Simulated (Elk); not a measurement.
## Momentum density of LuSe (Fm-3m)

```
Lu Se
1.0
     0.00000    2.78800    2.78800
     2.78800    0.00000    2.78800
     2.78800    2.78800    0.00000
Lu Se
1 1
Direct
  0.00000 0.00000 0.00000
  0.50000 0.50000 0.50000
```

Conventional cell: a = 5.576 Å, b = 5.576 Å, c = 5.576 Å, α = 90.00°, β = 90.00°, γ = 90.00°. Lu (atom 1) has 6 Se at 2.79 Å as nearest neighbours. Se (atom 2) is surrounded by 6 Lu at 2.79 Å.

Unless marked otherwise, the numbers come from PBEsol, all-electron APW+lo in Elk 11.2.3 with local patches, scalar-relativistic. k mesh 8×8×8, Fermi-Dirac smearing of 0.027 eV, RKmax 7.5. Cell and positions are as listed in the database, not relaxed.

The momentum density of the 41 electrons in bands (cores left out) is summed up to 8 bohr⁻¹ and integrated over planes: J(p) = ∬ ρ(p) d²p⊥, in electrons a cell per bohr⁻¹, impulse approximation, no correlation correction.

What are the directional profiles (Cartesian directions)?

```
p (bohr⁻¹)  J[100]  J[110]  J[111]
      0.00  10.701  10.781  10.883
      0.25  10.270  10.336  10.376
      0.50   9.335   9.313   9.179
      0.75   7.421   7.447   7.501
      1.00   5.485   5.358   5.267
      1.25   4.059   3.987   3.979
      1.50   3.200   3.274   3.321
      1.75   2.806   2.833   2.817
      2.00   2.487   2.497   2.490
      2.25   2.262   2.248   2.253
      2.50   2.061   2.063   2.061
      2.75   1.897   1.892   1.893
      3.00   1.744   1.738   1.739
      3.25   1.589   1.593   1.591
      3.50   1.450   1.444   1.446
      3.75   1.293   1.300   1.302
      4.00   1.157   1.163   1.161
```

How many electrons have |p| along the first direction under 4 bohr⁻¹?

Twice the area under J[100] is 31.64 (the cutoff trims the planes, and the coarse grid in p adds an error of a per cent or so) of 41; the rest lies at higher momentum, in the tails that orthogonality to the cores and any tightly bound shells give, or beyond the cutoff.

Keep in mind: this read-out of Elk was held against a second program or published values on a few crystals only; momentum cutoff trims the tails of tight shells; anisotropy of a metal carries mesh noise.

Time and hardware: a run of the Elk calculation behind this (2 atoms in its input, one SCF iteration) took 67 s (wall time) on one thread of Arm Neoverse V2. Launch command: `OMP_NUM_THREADS=1 elk`. The host was shared with other jobs, which can slow a run.
